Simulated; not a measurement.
# SiNi3: settings compared

Run with:

```bash
dft run input.yaml --threads 1 --pin off --max-ram 2560MiB --backend cpu --events-out ev --progress --plain --runs-dir out
```

The input file (plane waves):

```yaml
crystal:
  lattice:
    - [3.60480957, 3.60480957, 0.0]
    - [3.60480957, -3.60480957, 0.0]
    - [0.0, 0.0, 3.60480957]
  atoms:
    - { symbol: Ni, position: [0.25, 0.75, 0.5] }
    - { symbol: Ni, position: [0.75, 0.25, 0.5] }
    - { symbol: Ni, position: [0.25, 0.25, 0.5] }
    - { symbol: Ni, position: [0.75, 0.75, 0.5] }
    - { symbol: Ni, position: [0.0, 0.5, 0.0] }
    - { symbol: Ni, position: [0.5, 0.0, 0.0] }
    - { symbol: Si, position: [0.0, 0.0, 0.0] }
    - { symbol: Si, position: [0.5, 0.5, 0.0] }
kpoints:
  mp_grid: { grid: [4, 4, 5], shift: [0, 0, 0] }
magnetization:
  spin_polarized: true
scf:
  occupations: { method: fermi_dirac }
hamiltonian:
  pseudopotentials: { kind: paw }
  xc: pbe
  hubbard: { projectors: atomic, sites: [{ species: Ni, l: d, u_eff: 1.17 }] }
basis:
  ecutwfc: 420
output:
  forces: true
  stress: true
  eigenvalues: true
  write_density: true
  write_potential: true
  elf: true
  volumetric_format: npy
```

Origin of the cell: a database entry, scaled a little.

The smearing width isn't typed, so it takes its default of 0.1 eV.

Output of this run (shortened):

```
band count auto-derived: 72 (N_el = 116.0; filled up to band 58; 70 by the electrons, moments and atoms)
Pseudopotentials: kind: paw
Pseudopotential: Ni, paw, valence charge 18, recommended cutoff 420 eV (normal), Ni.paw
Pseudopotential: Si, paw, valence charge 4, recommended cutoff 420 eV (normal), Si.paw
Functional definition: PBE
  exchange = pbe_x(kappa = kappa, mu = beta*pi^2/3)
  correlation = pbe_c(beta = beta)
Crystal: 8 atoms, lattice volume = 93.686 Å³
Basis set: ecut = 420 eV, 1813 PW (Γ), exchange–correlation on 72×72×50 points (8 copies of the dense FFT grid, shifted against one another)
Bands: 72, of which v1, the nominal top of the filled ones, is band 58 counted from 1 (57 counted from 0)
Symmetry: 32 space group operations
Space group: Pm-3m (ITA 221), of the structure as read, at distance tolerance 4.5e-5 Å
[… 5 lines left out …]
Initial density: superposition of atomic densities (chi_scale 0.1, normalization cell, long waves kept (reshape's long-wave potential 0.00 eV rms))
Functional: x = pbe(κ = 0.804, μ = 0.219515), c = pbe(β = 0.066725)
SCF iter   1: F=—  HF=-36311.923979 eV  Δρ=6.28e-2  dr2=1.30e1  dr2_m=0.00e0  M=0.000 μB ∫|m|=0.000 μB  defer=4
SCF iter   2: F=—  HF=-36310.660424 eV  Δρ=1.48e-2  dr2=1.28e0  dr2_m=0.00e0  M=0.000 μB ∫|m|=0.000 μB  defer=74
SCF iter   3: F=—  HF=-36310.354084 eV  Δρ=1.34e-2  dr2=1.20e0  dr2_m=0.00e0  M=0.000 μB ∫|m|=0.000 μB  defer=73
SCF iter   4: F=—  HF=-36310.041364 eV  Δρ=1.89e-2  dr2=1.04e0  dr2_m=0.00e0  M=0.000 μB ∫|m|=0.000 μB  defer=73
SCF iter   5: F=—  HF=-36303.912592 eV  Δρ=1.55e-1  dr2=1.78e0  dr2_m=1.52e1  M=7.767 μB ∫|m|=7.767 μB  defer=62
[… 10 lines left out …]
SCF iter  16: F=—  HF=-36310.416873 eV  Δρ=6.19e-5  dr2=9.56e-6  dr2_m=0.00e0  M=0.000 μB ∫|m|=0.000 μB  defer=52
SCF iter  17: F=—  HF=-36310.416890 eV  Δρ=2.93e-4  dr2=2.37e-4  dr2_m=0.00e0  M=0.000 μB ∫|m|=0.000 μB  defer=52  recentre
SCF iter  18: F=—  HF=-36310.416872 eV  Δρ=5.49e-5  dr2=8.53e-6  dr2_m=0.00e0  M=0.000 μB ∫|m|=0.000 μB  defer=52
SCF iter  19: F=—  HF=-36310.416872 eV  Δρ=6.38e-6  dr2=1.13e-7  dr2_m=0.00e0  M=0.000 μB ∫|m|=0.000 μB  defer=52
SCF iter  20: F=-36310.416872 eV  HF=-36310.416872 eV  Δρ=2.15e-6  dr2=1.88e-8  dr2_m=0.00e0  M=0.000 μB ∫|m|=0.000 μB
SCF 1 converged in 20 iterations: F = -36310.416872 eV  dr2 = 1.88e-8
SCF converged after 20 iterations
Magnetization: 0.0000 μB (58.0000 up, 58.0000 down)
Absolute magnetization: 0.0000 μB (∫|ρ↑−ρ↓|)
Spin contamination: 0.0000 ħ² per cell (⟨S²⟩ above its minimum at these occupations)
Per-site moments (μB) at R_I (Å): [(0.0, 1.051456), (0.0, 1.051456), (0.0, 1.051456), (0.0, 1.051456), (0.0, 1.051456), (0.0, 1.051456), (0.0, 1.051456), (0.0, 1.051456)]
Free energy (F): -36310.416872 eV
Harris-Foulkes:  -36310.416872 eV  (|F-HF|=1.19e-8)
Internal energy: -36310.265652 eV  (E = F + TS)
E sigma→0 (E₀):  -36310.341262 eV
Entropy (-TS):   -0.151220 eV (-18.903 meV/atom)
Fermi energy:    15.617652 eV
--- Per-component energies (eV) ---
  E_band       = -1870.455637
  E_kinetic    = 1781.583371
  E_local      = -24048.384779  (includes V_loc(G=0)·N_el)
  E_nonlocal   = 3878.883017
  E_hartree    = 10241.143760
  E_xc         = -618.894595
  E_vxc        = -749.446289  (∫ρ·V_xc dr)
  E_hubbard    = 2.841997  (on-site DFT+U / exact-exchange correction)
  E_vhub       = -26.273928  (the Hubbard potential's part of the band-sum identity)
  E_paw        = -10820.916246  (= ΣΔE_a)
  E_vpaw       = -3189.109728  (= ΣTr[D̂ρ^β])
  E_aug_tail   = 0.003240  (compensation charges beyond the density's cutoff)
  E_ewald      = -16726.525416
  E_smearing   = -0.151220  (= −TS)
[… 7 lines left out …]
  atom   5  Ni     0.000000     0.000000     0.000000
  atom   6  Ni     0.000000     0.000000     0.000000
  atom   7  Si    -0.000000    -0.000000    -0.000000
  atom   8  Si    -0.000000     0.000000    -0.000000
  max |Σ_I F_I| component: 0.0 eV/Å
--- Stress (GPa, compression-positive) ---
      -15.230570       0.000000       0.000000
        0.000000     -15.230570       0.000000
        0.000000       0.000000     -15.189049
  P = ⅓ Tr σ = -15.2167 GPa (-152.167 kbar)
Occupation matrices written to <dir>
```

The same input was run again with these changes:

1. `scf.algorithm` default → direct_min; `hamiltonian.hubbard` { projectors: atomic, sites: [{ species: Ni, l: d, u_eff: 1.17 }] } → { sites: [{ species: Ni, l: d, u_eff: 3.0 }], double_counting: fll }; `crystal.symmetry` default → { detect: false }
2. `kpoints.mp_grid.shift` [0, 0, 0] → [0.5, 0.5, 0.5]
3. `accuracy` default → high
4. `kpoints.mp_grid.kspacing` default → 0.3; `scf.max_iter` default → 50

| run | end | SCF iterations | P (GPa) | max force component (eV/Å) | gap on mesh (eV) | moment (μB) | ΔE(σ→0) (meV/atom) |
| --- | --- | --- | --- | --- | --- | --- | --- |
| base | converged | 20 | -15.22 | 0.000 | none | 0.00 | 0 |
| 1 | cut by time | 11 | – | – | – | – | – |
| 2 | converged | 19 | -15.29 | 0.000 | none | 0.00 | -3.26 |
| 3 | converged | 24 | -15.22 | 0.000 | none | 0.00 | 0.00 |
| 4 | input refused | 0 | – | – | – | – | – |

Energies are compared only where functional, datasets, charge and starting cell are the same.

Caveats of the base run: no moments, though an odd count or open d shells may carry them; spin is on but no moment was typed; the k mesh is coarse if the cell is a metal.

The base run took 35 s on 1 thread of Arm Neoverse V2 (shared host), peak memory 0.52 GiB, from the program's own first density.
